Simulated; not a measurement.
# GdZn: a relaxation

The task, for GdZn: relax the bulk.

Method: DFT PBE+U, scalar-relativistic, plane waves, PAW.

1 further run of the same task is left out (set aside as unsound or not needed).

It takes space group Pm-3m (No. 221, cubic). Conventional cell: a = 3.618 Å, b = 3.618 Å, c = 3.618 Å, α = 90.00°, β = 90.00°, γ = 90.00°. Gd (site symmetry m-3m) has 8 Zn at 3.13 Å as nearest neighbours. Around Zn (site symmetry m-3m) lie 8 Gd at 3.13 Å.

As a file:

```
CELL_PARAMETERS angstrom
3.61800 0.00000 0.00000
0.00000 3.61800 0.00000
0.00000 0.00000 3.61800
ATOMIC_POSITIONS crystal
Gd 0.00000 0.00000 0.00000
Zn 0.50000 0.50000 0.50000
```

The structure above is the start of the run; the results belong to its end.

| quantity | value |
| --- | --- |
| bulk: relaxed cell | a = 3.612 Å, b = 3.612 Å, c = 3.612 Å, α = 90.00°, β = 90.00°, γ = 90.00° |
| bulk: space group (0.01 Å) | Pm-3m (No. 221) |
| bulk: volume | 23.55 Å³/atom |
| bulk: total moment | 7.69 μB/cell |

In words: Relaxation lowered the bulk's volume by 0.5 %. Measured lattice constant a of GdZn: 3.6045 Å (300 K; powder; “The influence of Ga doping on magnetic properties, magnetocaloric effect, and electronic structure of pseudo-binary GdZn1-xGax (x = 0-0.1)”, 2024, arxiv:2410.22504). This calculation gives 3.612 Å (+0.2 %). That is the cell relaxed with PBE+U, without thermal expansion or zero-point motion. Other magnetic orders or occupations could lie lower; they were not searched in full. Spin-orbit coupling is left out for Gd.

Q: Write the input and the launch command of the relaxation that these results rest on.

A: The one used for the relaxation. It is one of several that fit.

Contents of input.yaml:

```yaml
crystal:
  lattice:
    - [3.6180013998, 0.0, 0.0]
    - [0.0, 3.6180013998, 0.0]
    - [0.0, 0.0, 3.6180013998]
  atoms:
    - { symbol: Gd, position: [0.0, 0.0, 0.0], spin: 8.04 }
    - { symbol: Zn, position: [0.5, 0.5, 0.5] }
basis:
  ecutwfc: 420
kpoints:
  mp_grid: { grid: [12, 12, 12] }
hamiltonian:
  xc: pbe
  hubbard: { sites: [{ species: Gd, l: f, u_eff: 6.0 }] }
scf:
  occupations: { method: gaussian, width: 0.1 }
  lower_state_search: "off"
output:
  forces: true
  stress: true
  eigenvalues: true
  populations: true
  write_density: true
  write_potential: true
  elf: true
  volumetric_format: npy
magnetization:
  spin_polarized: true
relax:
  adjacent_minimum: "off"
  f_tol: 0.005
  max_steps: 80
  cell: { stress_tol: 0.05 }
checkpoint:
  read: start.run
  write: ck
  compress: false
  write_wavefunctions: false
  write_every: 100000
```

Launch:

```console
$ dft run input.yaml --threads 4 --pin off --max-ram 10240MiB --backend cpu --events-out ev --progress --plain --runs-dir out
```

Wall time of the runs: PBE+U single point (2 atoms), 1.4 s; PBE+U cell relaxation (2 atoms), 9.1 s; PBE+U relaxation (4 atoms), 19 s. They ran on 4 threads of Intel Xeon Platinum 8488C (Sapphire Rapids). This isn't a like-for-like benchmark. The hosts were shared, so the times are rough. The program was a development build.
